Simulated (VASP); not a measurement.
## TiNi: relaxation of cell and atoms with r2SCAN

Crystal: TiNi.

```xyz
4
Lattice="2.8837 0.0000 0.0000 0.0000 4.1062 0.0000 -0.6446 0.0000 4.6227" Properties=species:S:1:pos:R:3 pbc="T T T"
Ti    0.7230    3.0796    3.3209
Ti    1.5161    1.0266    1.3017
Ni    2.2402    1.0266    3.8146
Ni   -0.0011    3.0796    0.8080
```

* Program: VASP 6.6.1
* Task: relaxation of cell and atoms
* Functional: r2SCAN
* Potentials or basis: VASP PAW PBE potentials, release 64 (Ti_sv, Ni)
* Cutoff: 600 eV
* k mesh: 14 × 10 × 8
* Occupations: methfessel-paxton, width 0.1 eV
* Spin: no spin polarisation
* Further INCAR settings: ALGO = Normal; EDIFF = 1e-06; IBRION = 2; EDIFFG = -0.01; NSW = 90; ISIF = 3

| Quantity | Value |
| --- | --- |
| Relaxed volume | 13.55 Å³/atom |
| Relaxed cell | a = 2.918 Å, b = 3.985 Å, c = 4.775 Å, α = 90.00°, β = 102.54°, γ = 90.00° |
| Space group after relaxing (to 0.05 Å) | P2_1/m (No. 11) |
| Energy gained by relaxing | 8.2 meV/atom |
| Ionic steps | 39 |
| Pressure after relaxing | 0.0 GPa |
| Largest force after relaxing | 0.006 eV/Å |
| Band gap on the k mesh | none (metal or under the smearing width) |

Forces in eV/Å, atoms in the order of the input:
```
Ti  -0.006  0.000  0.002
Ti   0.006  0.000 -0.002
Ni  -0.003  0.000 -0.001
Ni   0.003  0.000  0.001
```

Step by step:
| step | energy change (eV) | largest force (eV/Å) | pressure (GPa) | volume (Å³) |
| --- | --- | --- | --- | --- |
| 1 | 0.0000 | 0.1389 | -2.77 | 54.74 |
| 2 | -0.0059 | 0.0988 | 3.34 | 52.88 |
| 3 | -0.0130 | 0.0943 | 0.60 | 53.65 |
| 4 | -0.0182 | 0.0883 | 0.37 | 53.76 |
| 5 | -0.0207 | 0.0977 | 0.03 | 53.91 |
| 6 | -0.0226 | 0.0786 | 0.09 | 53.98 |
| 7 | -0.0250 | 0.1003 | -0.29 | 54.17 |
| 8 | -0.0267 | 0.0977 | 0.09 | 54.05 |
| 9 | -0.0279 | 0.0927 | 1.04 | 53.80 |
| 10 | -0.0287 | 0.0783 | 0.96 | 53.85 |
| 11 | -0.0300 | 0.0447 | 0.47 | 54.00 |
| 12 | -0.0292 | 0.0881 | -0.52 | 54.30 |
| 13 | -0.0303 | 0.0589 | 0.07 | 54.11 |
| 14 | -0.0307 | 0.0540 | 0.08 | 54.13 |
| 15 | -0.0315 | 0.0391 | -0.21 | 54.21 |
| 16 | -0.0318 | 0.0281 | -0.62 | 54.35 |
| 17 | -0.0319 | 0.0264 | -0.57 | 54.31 |
| 18 | -0.0322 | 0.0200 | -0.39 | 54.22 |
| 19 | -0.0322 | 0.0202 | 0.15 | 54.07 |
| 20 | -0.0323 | 0.0175 | 0.15 | 54.12 |
| 21 | -0.0323 | 0.0179 | -0.01 | 54.17 |
| 22 | -0.0323 | 0.0176 | -0.09 | 54.16 |
| 23 | -0.0323 | 0.0171 | 0.01 | 54.14 |
| 24 | -0.0324 | 0.0175 | 0.03 | 54.14 |
| 25 | -0.0325 | 0.0127 | 0.04 | 54.13 |
| 26 | -0.0324 | 0.0208 | 0.14 | 54.11 |
| 27 | -0.0325 | 0.0144 | 0.15 | 54.12 |
| 28 | -0.0325 | 0.0133 | 0.04 | 54.16 |
| 29 | -0.0325 | 0.0122 | -0.08 | 54.20 |
| 30 | -0.0326 | 0.0114 | -0.11 | 54.20 |
| 31 | -0.0327 | 0.0068 | -0.14 | 54.19 |
| 32 | -0.0328 | 0.0137 | -0.10 | 54.18 |
| 33 | -0.0328 | 0.0103 | 0.01 | 54.14 |
| 34 | -0.0328 | 0.0067 | 0.17 | 54.09 |
| 35 | -0.0328 | 0.0077 | 0.24 | 54.10 |
| 36 | -0.0328 | 0.0090 | 0.15 | 54.12 |
| 37 | -0.0329 | 0.0054 | 0.17 | 54.12 |
| 38 | -0.0329 | 0.0050 | 0.11 | 54.15 |
| 39 | -0.0330 | 0.0062 | -0.02 | 54.20 |

Final structure:
```
Ti Ni
1.0
     2.91523    0.00000   -0.12062
     0.00000    3.98527    0.00000
    -0.84309    0.00000    4.69997
Ti Ni
2 2
Direct
  0.38594 0.75000 0.71706
  0.61406 0.25000 0.28294
  0.93453 0.25000 0.82880
  0.06547 0.75000 0.17120
```

Levels at points of the mesh, in eV from the Fermi level:
```tsv
k point	band 18	band 19	band 20	band 21	band 22	band 23	band 24	band 25	band 26
(0.00, 0.00, 0.00)	-1.79	-1.76	-1.66	-0.64	0.34	0.58	0.67	1.64	2.00
(0.50, 0.00, 0.00)	-2.10	-1.50	-1.31	-1.19	-0.62	-0.15	0.67	1.21	1.42
(0.00, 0.50, 0.00)	-2.11	-1.75	-1.75	-0.75	-0.75	0.59	0.59	1.27	1.27
(0.50, 0.50, 0.00)	-2.09	-0.96	-0.96	-0.61	-0.61	-0.11	-0.11	0.94	0.94
(0.00, 0.00, 0.50)	-2.13	-1.91	-1.83	-0.75	0.20	0.33	0.87	0.90	1.62
(0.50, 0.00, 0.50)	-1.87	-1.51	-1.29	-0.97	-0.52	0.01	0.81	0.92	2.01
(0.00, 0.50, 0.50)	-2.46	-1.84	-1.84	-1.28	-1.28	0.48	0.48	1.48	1.48
(0.50, 0.50, 0.50)	-1.74	-0.84	-0.84	-0.17	-0.17	0.25	0.25	0.72	0.72
```

It took 2.7 h on 2 MPI ranks on Intel(R) Xeon(R) 6975P-C (Granite Rapids) (shared host), peak memory 0.65 GiB a rank.

Caveat: the PAW data sets were made with another functional, which shifts forces and pressure a little. Spin polarisation is off, so any magnetic state and its effect on volume and gap are missing.
